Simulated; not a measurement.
## MoH8N2O4 — electric field gradients

The cell is a computed structure from the Materials Project (it need not be an observed phase).

Space group C2/m (No. 12); a = 12.1056, b = 7.2047, c = 7.9587 Å, β = 116.41°.

| site | Wyckoff | site symmetry | x | y | z |
| --- | --- | --- | --- | --- | --- |
| H1 | 4i | m | 0.5312 | 0.0000 | 0.1828 |
| H3 | 4i | m | 0.3317 | 0.0000 | 0.1045 |
| H5 | 8j | 1 | 0.3868 | 0.1136 | 0.6172 |
| H9 | 4i | m | 0.8678 | 0.0000 | 0.9153 |
| H11 | 8j | 1 | 0.2029 | 0.1165 | 0.2936 |
| H15 | 4i | m | 0.0657 | 0.0000 | 0.2329 |
| Mo | 4i | m | 0.7917 | 0.0000 | 0.2487 |
| N19 | 4i | m | 0.6128 | 0.0000 | 0.3042 |
| N21 | 4i | m | 0.8496 | 0.0000 | 0.7723 |
| O23 | 4i | m | 0.8967 | 0.0000 | 0.1444 |
| O25 | 8j | 1 | 0.6720 | 0.7053 | 0.6135 |
| O29 | 4i | m | 0.6456 | 0.0000 | 0.9985 |

One atom of each set is listed; the run and its k-mesh use a cell of 30 atoms with edges of 7.04, 7.04, 7.96 Å.

Level of theory: DFT, r2SCAN, plane waves and PAW, scalar-relativistic, 500 eV cutoff, Γ-centred 4×4×3 k-points, Fermi–Dirac smearing 0.02 eV.

Conventions: |V_zz| ≥ |V_yy| ≥ |V_xx|, η = (V_xx − V_yy)/V_zz, C_Q = eQV_zz/h.

2H: I = 1, Q = 2.858 mb; Mo-95: I = 5/2, Q = -22.00 mb; ¹⁴N: I = 1, Q = 20.44 mb; O-17: I = 5/2, Q = -25.58 mb. Nuclear quadrupole moments: year-2017 set (Pyykkö).

**Question.** Which values are expected at the nuclei?

**Answer.** 

```tsv
site	atoms	first shell	V_zz (10²¹ V/m²)	η	C_Q (MHz)
H1	2	1 N at 1.03 Å; also 1 O at 1.98 Å	3.03	0.08	0.210
H3	2	1 O at 0.97 Å	4.18	0.06	0.289
H5	4	1 N at 1.03 Å; also 1 O at 2.10 Å	3.14	0.09	0.217
H9	2	1 N at 1.06 Å; also 1 O at 1.70 Å	2.06	0.05	0.142
H11	4	1 N at 1.04 Å; also 1 O at 1.87 Å	2.56	0.02	0.177
H15	2	1 N at 1.04 Å; also 1 O at 1.84 Å	2.53	0.02	0.175
Mo	2	4 O at 1.78–1.99 Å, 1 N at 2.39 Å	6.68	0.86	-3.55
N19	2	3 H at 1.03 Å; also 1 Mo at 2.39 Å	-4.87	0.12	-2.41
N21	2	4 H at 1.04–1.06 Å	-0.56	0.13	-0.276
O23	2	1 Mo at 1.80 Å; also 3 H at 1.70–2.59 Å	2.92	0.97	-1.80
O25	4	1 Mo at 1.78 Å; also 3 H at 1.87–2.67 Å	-2.16	0.79	1.34
O29	2	1 H at 0.97 Å, 1 Mo at 1.99 Å; also 1 H at 1.98 Å	11.62	0.46	-7.19
```

At H1, H5, H9, H11 and H15 V_zz points along its bond to N (within 2°) in each case. At H3 V_zz points along its bond to O (within 1°). At N19 V_zz stands upright on the plane through its three neighbours (within 2°).

At this cell the principal stresses reach 6 GPa in size with r2SCAN, which can matter for small gradients. The largest force is 1.4 eV/Å, so the atoms aren't at the calculated equilibrium and relaxing them would move these values. Without spin–orbit coupling (the program notes it for Mo) the gradients can shift by some per cent, and by up to a factor of two, as the program warns. The lattice is static: at room temperature ammonium and NH₃ may turn and average the couplings of their hydrogen. Where η is near 1 the sign of V_zz means little.

The run behind this (30 atoms in its input) took 78 s of wall time on one thread of Intel Xeon Platinum 8375C (Ice Lake). Launch command: `dft run input.yaml --threads 1 --pin off --max-ram 2560MiB --backend cpu --events-out ev --progress --plain --runs-dir out`. The host was shared, and the program was a development build.
